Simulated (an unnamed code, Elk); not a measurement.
## Band structure of Li

```xyz
2
Lattice="3.1110 0.0000 0.0000 -1.5555 2.6942 0.0000 0.0000 0.0000 5.0930" Properties=species:S:1:pos:R:3 pbc="T T T"
Li    0.0000    1.7961    1.2732
Li    1.5555    0.8981    3.8197
```

Atoms are numbered in the order listed.

The structure is an experimental refinement, used without relaxation.

Method: Elk 11.2.3 with local patches, DFT, TB-mBJ exchange potential with LDA correlation, all-electron APW+lo, Dirac cores, scalar-relativistic bands.

Numerical set-up: a Γ-centred 12×12×7 k mesh, Fermi–Dirac smearing of 0.0544 eV, R·Kmax = 8 on the mean sphere radius, lmax = 10, no spin polarisation; the unnamed code's LAPW agrees with Elk's plain run of this crystal in finding no gap (where the two part, Elk's levels and gaps are left out).

Points in fractions of the reciprocal vectors of this cell: Γ (0, 0, 0), M (0.5, 0, 0), K (0.333, 0.333, 0), A (0, 0, 0.5), L (0.5, 0, 0.5), H (0.333, 0.333, 0.5). The path joins them by straight lines in the order Γ–M–K–Γ–A–L–H–A–L; legs that retrace an earlier one aren't tabulated. Energies are in eV from the Fermi level.

(1) Metal or insulator at this level of theory?

(2) Tabulate bands 1 to 6, counted from the lowest band of the run, along the path.

Results:

(1) No gap opens: metallic or semimetallic.

(2) 
```tsv
k (1/Å)	point	band 1	band 2	band 3	band 4	band 5	band 6
0.00	Γ	-49.24	-49.22	-3.28	-0.05	2.83	10.76
0.29		-49.23	-49.22	-3.05	0.27	2.89	9.29
0.58		-49.23	-49.22	-2.36	1.19	2.95	6.82
0.87		-49.23	-49.22	-1.22	2.25	2.70	5.57
1.17	M	-49.22	-49.22	-0.07	0.99	4.25	5.66
1.39		-49.22	-49.22	0.10	1.12	4.43	5.61
1.61		-49.22	-49.22	0.62	1.52	3.63	4.97
1.84	K	-49.22	-49.22	1.24	2.09	2.09	5.61
2.18		-49.22	-49.22	-0.50	2.88	3.58	3.60
2.51		-49.23	-49.22	-2.04	1.60	3.05	6.19
2.85		-49.23	-49.22	-2.97	0.37	2.91	9.10
3.19	Γ	-49.24	-49.22	-3.28	-0.05	2.83	10.76
3.39		-49.24	-49.22	-3.16	-0.58	3.63	10.85
3.60		-49.23	-49.23	-2.82	-1.47	5.31	9.51
3.80	A	-49.23	-49.23	-2.25	-2.25	7.35	7.35
4.09		-49.23	-49.23	-2.01	-2.01	7.41	7.41
4.39		-49.23	-49.23	-1.31	-1.31	6.85	6.85
4.68		-49.22	-49.22	-0.23	-0.23	4.70	4.70
4.97	L	-49.22	-49.22	0.60	0.60	3.41	3.41
5.19		-49.22	-49.22	0.78	0.78	3.39	3.39
5.42		-49.22	-49.22	1.32	1.32	3.17	3.17
5.64	H	-49.22	-49.22	1.97	1.97	2.61	2.61
5.98		-49.22	-49.22	0.48	0.48	4.35	4.35
6.32		-49.22	-49.22	-1.00	-1.00	6.92	6.92
6.65		-49.23	-49.23	-1.93	-1.93	7.43	7.43
6.99	A	-49.23	-49.23	-2.25	-2.25	7.35	7.35
```

Wall-clock times with 2 atoms in the input: unnamed code, 3 s, on one thread of Intel Xeon 6975P-C (Granite Rapids), where recorded. The unnamed code was a development build.
